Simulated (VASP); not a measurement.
Input of a VASP 6.6.1 run:

Contents of INCAR:

```
SYSTEM = CeO
PREC = Accurate
ENCUT = 520
EDIFF = 1E-6
ISMEAR = 0
SIGMA = 0.05
LREAL = .False.
LASPH = .True.
NELM = 150
ALGO = Normal
ISIF = 2
LWAVE = .False.
LCHARG = .False.
ISPIN = 2
MAGMOM = 1 0
LORBIT = 11
LMAXMIX = 6
GGA = PE
NBANDS = 20
```

The input KPOINTS:

```
regular mesh
0
Gamma
  13 13 13
  0 0 0
```

File POSCAR:

```
CeO
1.0
    0.0000000000      2.4831414422      2.4831414422
    2.4831414422      0.0000000000      2.4831414422
    2.4831414422      2.4831414422      0.0000000000
Ce O
1 1
Direct
    0.0000000000      0.0000000000      0.0000000000
    0.5000000000      0.5000000000      0.5000000000
```

Potentials or basis: VASP PAW PBE potentials, release 64 (Ce, O).

Run with:

```console
$ cat potpaw_PBE.64/Ce/POTCAR potpaw_PBE.64/O/POTCAR > POTCAR
$ mpirun -np 1 vasp_std > vasp.out
```

Predict the net moment.

0.01 μB per cell.

Predict the band gap on the k mesh.

none (metal or under the smearing width).

Predict the pressure.

1.6 GPa.

Caveat: the magnetic or orbital state may not be the lowest; spin-orbit coupling is left out, which moves the levels of the heavy elements; without U or exact exchange the f levels are misplaced, which can close gaps and shift moments and volumes. With open d or f shells a metallic result of PBE can be an artefact of self-interaction; +U or a hybrid may open a gap.

The PBE single point behind this (2 atoms in its input) took 70 s (wall time) on one MPI rank of AMD EPYC 9R45 (Zen 5). The host was shared with other jobs.
